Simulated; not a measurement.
A calculation with the unnamed code. Plane-wave DFT: an element X is put into a periodic supercell of the crystal below and the atoms relax. X is one of the candidates, and is told by the neutral defect's formation energy over the elements (uncorrected), its moments where the run had spin, and its relaxed neighbours, eight at most.

```
cell
1.0
     0.0000    2.4529    2.4529
     2.4529    0.0000    2.4529
     2.4529    2.4529    0.0000
Y N
1 1
Direct
  0.0000 0.0000 0.0000
  0.5000 0.5000 0.5000
```

host atoms in supercell: 32
functional: PBE
wave cutoff: 420 eV
k mesh: 3, 3, 3
k shift: 0, 0, 0 mesh steps
gaussian smearing: 0.05 eV
start displacement: 0.03 angstrom
electrons started on: no chosen atoms
candidate elements: Sr, Ba, Eu, Gd, Yb, Lu
found formation energy: -0.047 eV
found largest move from host sites: 0.026 angstrom

| supercell vector | supercell times a (host cell vectors) | supercell times b (host cell vectors) | supercell times c (host cell vectors) |
| --- | --- | --- | --- |
| A | -1 | 3 | -1 |
| B | 3 | -1 | -1 |
| C | -1 | -1 | -1 |

```tsv
change element	change kind	change place a (host cell vectors)	change place b (host cell vectors)	change place c (host cell vectors)
X	on Y	2	0	-1
```

| found neighbour element | found neighbour distance (angstrom) |
| --- | --- |
| N | 2.426 |
| N | 2.426 |
| N | 2.429 |
| N | 2.432 |
| N | 2.432 |
| N | 2.434 |

Q: Which element is X?

A: Lu.

Caveats: one random start near the defect, so other minima are possible; the supercell is small.

Wall-clock times: PBE cell relaxation (2 atoms), 1.3 s; PBE single point (32 atoms), 2.3 s; PBE relaxation (32 atoms), 1.7 min. They ran on 8 threads of Arm Neoverse V1. Launch command: `dft run input.yaml --threads 8 --pin off --max-ram 14336MiB --backend cpu --events-out ev --progress --plain --runs-dir out`. This isn't a like-for-like benchmark. The machines were shared, and the program was a development build.
